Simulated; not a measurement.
## H₄BrN and a variant

Base: a COD entry, its atoms then relaxed with PBE in this cell.

```yaml
crystal:
  lattice:
    - [5.82600, 0.00000, 0.00000]
    - [0.00000, 5.82600, 0.00000]
    - [0.00000, 0.00000, 4.13600]
  atoms:
    - { symbol: H, position: [0.00000, 0.14719, 0.14395] }
    - { symbol: H, position: [0.35281, 0.50000, 0.14395] }
    - { symbol: H, position: [0.00000, 0.85281, 0.14395] }
    - { symbol: H, position: [0.64719, 0.50000, 0.14395] }
    - { symbol: H, position: [0.50000, 0.35281, 0.85605] }
    - { symbol: H, position: [0.85281, 0.00000, 0.85605] }
    - { symbol: H, position: [0.50000, 0.64719, 0.85605] }
    - { symbol: H, position: [0.14719, 0.00000, 0.85605] }
    - { symbol: Br, position: [0.00000, 0.50000, 0.42508] }
    - { symbol: Br, position: [0.50000, 0.00000, 0.57492] }
    - { symbol: N, position: [0.00000, 0.00000, 0.00000] }
    - { symbol: N, position: [0.50000, 0.50000, 0.00000] }
```

Atom numbers follow the list; atoms alike are taken as one site, whose name carries the number of the first.

Level of theory: DFT, PBE, plane waves and PAW (field gradients read without the response of the frozen cores, which leaves them typically 4 to 6 % off), scalar-relativistic, 420 eV cutoff, Γ-centred 5×5×7 k-points, Fermi–Dirac smearing 0.02 eV.

Gradients in 10²¹ V/m²:

```csv
site,atoms,V_zz base,η base,V_zz variant,η variant
H1,"1, 3, 5, 7",2.67,0.00,2.67,0.00
H2,"2, 4, 6, 8",2.67,0.00,3.24,0.00
Br,"9, 10",-3.67,0.00,-3.01,0.47
N,"11, 12",-0.067,0.00,-0.55,0.60
```

Q: Which change was made?
A. x compressed by 4 %, ions at fixed fractional positions
B. atom 7 (H) moved by 0.05 Å along (0.000, 0.050, 0.000) Å
C. volume scaled by 0.97, ions at fixed fractional positions
D. volume scaled by 1.02, ions at fixed fractional positions

A: A. It leaves 4 symmetry-distinct sites where the base has 3, which no other option does. The largest change of V_zz along a kept axis is on Br, from -3.67 to -3.01. In per cent, |V_zz| changes by 0 to +21 on H, -18 on Br (all sites that start above 0.5). Where |V_zz| stays above 0.1 and the axes keep their order, η moves most on Br, from 0.00 to 0.47. On N the largest principal value lies along another axis in the second run, so the two V_zz can't be compared directly.

The lattice is static: at room temperature ammonium may turn and average the couplings of its hydrogen.
For the variant: The atoms aren't relaxed in the changed cell (largest force 1.2 eV/Å).

Timing: 5 timed runs behind this (inputs of 12 atoms) took 4.2 to 14 s of wall time each (median 5.6 s), on one thread of Intel Xeon Platinum 8488C (Sapphire Rapids). Launch command: `dft run input.yaml --threads 1 --pin off --max-ram 3072MiB --backend cpu --events-out ev --progress --plain --runs-dir out`. The hosts were shared, and the program was a development build.
